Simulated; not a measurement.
## Band structure of Y$_{2}$C

```
CELL_PARAMETERS angstrom
1.81242 1.04640 5.98800
-1.81242 1.04640 5.98800
0.00000 -2.09280 5.98800
ATOMIC_POSITIONS crystal
Y 0.25793 0.25793 0.25793
Y 0.74207 0.74207 0.74207
C 0.00000 0.00000 0.00000
```

Atoms are numbered in the order listed.

The cell is COD entry 1531888, as deposited and not checked against the literature; nothing was relaxed.

All numbers below come from DFT, PBE, all-electron LAPW, scalar-relativistic.

Numerical set-up: a Γ-centred 11×11×11 k mesh, Fermi–Dirac smearing of 0.05 eV, basis error target 1 meV/atom, no spin polarisation.

Points in fractions of the reciprocal vectors of this cell: Γ (0, 0, 0), T (0.5, 0.5, 0.5), H2 (0.813, 0.187, 0.5), H0 (0.5, -0.187, 0.187), L (0.5, 0, 0), S0 (0.344, -0.344, 0), S2 (0.656, 0, 0.344), F (0.5, 0, 0.5). The path joins them by straight lines in the order Γ–T–H2–H0–L–Γ–S0–S2–F; legs that retrace an earlier one aren't tabulated. Energies are in eV from the Fermi level.

(1) Metal or insulator at this level of theory?

(2) Tabulate bands 30 to 35, counted from the lowest band of the run, along the path.

## Answers

(1) No gap opens: metallic or semimetallic.

(2) 
```
k (1/Å)  point  band 30  band 31  band 32  band 33  band 34  band 35
   0.00      Γ    -1.89    -1.24    -1.24     2.14     2.14     2.30
   0.13           -1.69    -1.23    -1.23     2.14     2.18     2.18
   0.26           -1.25    -1.21    -1.21     1.75     2.27     2.27
   0.39           -1.18    -1.18    -0.77     1.28     2.35     2.35
   0.52      T    -1.17    -1.17    -0.51     1.02     2.38     2.38
   0.80           -1.58    -1.17    -0.51     1.13     1.50     2.72
   1.07           -2.13    -1.38    -0.18     0.58     0.96     2.63
   1.34           -2.14    -1.43    -0.05     0.68     0.82     2.57
   1.61     H2    -2.11    -1.33     0.06     0.54     1.28     2.18
   1.70           -2.09    -1.33     0.05     0.53     1.31     2.10
   1.79           -2.08    -1.32     0.04     0.54     1.33     2.07
   1.89           -2.09    -1.33     0.05     0.53     1.31     2.10
   1.98     H0    -2.11    -1.33     0.06     0.54     1.28     2.18
   2.14           -1.91    -1.35    -0.02     0.45     1.52     1.64
   2.30           -1.56    -1.42    -0.07     0.21     1.21     1.97
   2.47           -1.47    -1.22    -0.09    -0.08     1.00     2.67
   2.63      L    -1.48    -1.06    -0.21    -0.09     0.91     3.44
   2.88           -1.64    -1.06    -0.66     0.30     1.19     3.35
   3.14           -2.32    -1.09    -0.69     0.85     1.75     2.83
   3.39           -2.32    -1.18    -0.86     1.66     2.33     2.44
   3.64      Γ    -1.89    -1.24    -1.24     2.14     2.14     2.30
   3.94           -2.44    -1.17    -0.76     1.54     2.28     2.48
   4.24           -2.04    -1.23    -0.49     0.88     1.58     2.30
   4.54           -1.61    -1.43    -0.27     0.74     1.14     1.74
   4.84     S0    -2.08    -1.32     0.04     0.54     1.33     2.07
   4.92           -2.09    -1.33     0.04     0.53     1.34     2.03
   5.01           -2.09    -1.33     0.04     0.52     1.34     2.01
   5.10           -2.09    -1.33     0.04     0.53     1.34     2.03
   5.19     S2    -2.08    -1.32     0.04     0.54     1.33     2.07
   5.33           -1.88    -1.31     0.05     0.42     1.36     2.43
   5.46           -1.62    -1.32    -0.02     0.16     1.40     2.87
   5.60           -1.34    -1.33    -0.24    -0.03     1.43     3.41
   5.73      F    -1.35    -1.17    -0.39    -0.08     1.44     3.74
```

Time and hardware: the run behind this (3 atoms in its input) took 85 s (wall time) on one thread (processor not recorded). The command was `dft run input.yaml --threads 1 --pin off --max-ram 3072MiB --backend cpu --events-out ev --progress --plain --runs-dir out`. The program was a development build.
